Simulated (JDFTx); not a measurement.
# YSb under changes of volume

One of the cells (29.647 Å³/atom); the others are scaled copies at fixed shape and fractional positions:

```xyz
2
Lattice="0.0000 3.0950 3.0950 3.0950 0.0000 3.0950 3.0950 3.0950 0.0000" Properties=species:S:1:pos:R:3 pbc="T T T"
Sb    0.0000    0.0000    0.0000
Y     3.0950    3.0950    3.0950
```

```yaml
Program: JDFTx 1.7.0 (patched build)
Functional: PBEsol
Potentials_or_basis: PseudoDojo-SR-PBEsol-0.4.1-standard with smoothed tails
Cutoff: 1088 eV
Density_cutoff: 8708 eV
k_mesh: 8 × 8 × 8
Occupations: fermi-dirac, width 0.05 eV
Spin: no spin polarisation
```

```csv
volume (Å³/atom),energy over the lowest point (meV/atom),pressure (GPa)
27.868,?,?
28.461,0.00,0.4
29.054,0.96,-1.0
29.647,6.62,-2.2
30.240,16.52,-3.3
30.833,30.24,-4.2
31.426,47.41,-5.1
```

Problem. What does the run at 27.868 Å³/atom give?

Solution. Energy over the lowest point 4.23 meV/atom; pressure 1.8 GPa.

Worked out: A Birch-Murnaghan fit of order 3 (a polynomial in V^(-2/3)) to the other rows has its minimum at 28.64 Å³/atom with B0 = V·E''(V) = 66 GPa and B' = 4.0. It gives 4.26 meV/atom at 27.868 Å³/atom, against the run's 4.23, and -dE/dV = 1.9 GPa, against 1.8.

Energies are extrapolated to zero smearing.

Timing: 7 timed runs behind this (PBEsol equation of state; inputs of 2 atoms) took 2.3 to 2.8 min of wall time each (median 2.3 min), on one thread of Arm Neoverse V1. Launch command: `jdftx -c 1 -i YSb.in -o YSb.out`. The hosts were shared with other jobs, which can slow a run.
